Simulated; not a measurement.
Sensitivity of the gradients in Zr3N4 to the input

Cell: a Materials Project structure (computed, not necessarily an observed phase), taken as it stands.

Space group I-43d (No. 220); a = 6.7752 Å.

```
site  Wyckoff  site symmetry       x       y       z
  Zr      12a           -4..  0.0000  0.7500  0.1250
   N      16c            .3.  0.3152  0.3152  0.3152
```

One atom of each set is listed; the run and its k-mesh use a cell of 14 atoms with edges of 5.87, 5.87, 5.87 Å.

Reference run. Method: Kohn–Sham DFT, PBE, plane waves and PAW (field gradients read without the response of the frozen cores, which leaves them typically 4 to 6 % off), scalar-relativistic, 420 eV cutoff, Γ-centred 6×6×6 k-points, Fermi–Dirac smearing 0.02 eV.

Question: The input is changed as follows: `hamiltonian.xc`: pbe → revpbe; `kpoints.mp_grid.shift`: not typed → [0.5, 0.5, 0.5]. What happens to V_zz (10²¹ V/m²) and η?

Answer: 

```
site  V_zz reference  η reference  V_zz changed  η changed
  Zr           12.24         0.00         12.15       0.00
   N            0.79         0.00          0.80       0.00
```

The largest change of V_zz is on Zr, from 12.24 to 12.15. In per cent, |V_zz| changes by -1 on Zr, +1 on N (all sites that start above 0.5). Its pressure is 5 GPa, against 2 GPa in the reference run. SCF iterations: 6 and 6.

On the reference run: Without spin–orbit coupling (the program notes it for Zr) the gradients can shift by some per cent, and by up to a factor of two, as the program warns. With a gap of 0.7 eV on this mesh, small gradients can still move by 0.1 × 10²¹ V/m² or more as the k-mesh gets denser.

Time and hardware: of two timed runs behind this (inputs of 14 atoms), the shorter needed 5.4 s of wall time and the longer 5.7 s, on one thread of AMD EPYC 9R45 (Zen 5). Launch command: `dft run input.yaml --threads 1 --pin off --max-ram 3072MiB --backend cpu --events-out ev --progress --plain --runs-dir out`. The hosts were shared, and the program was a development build.
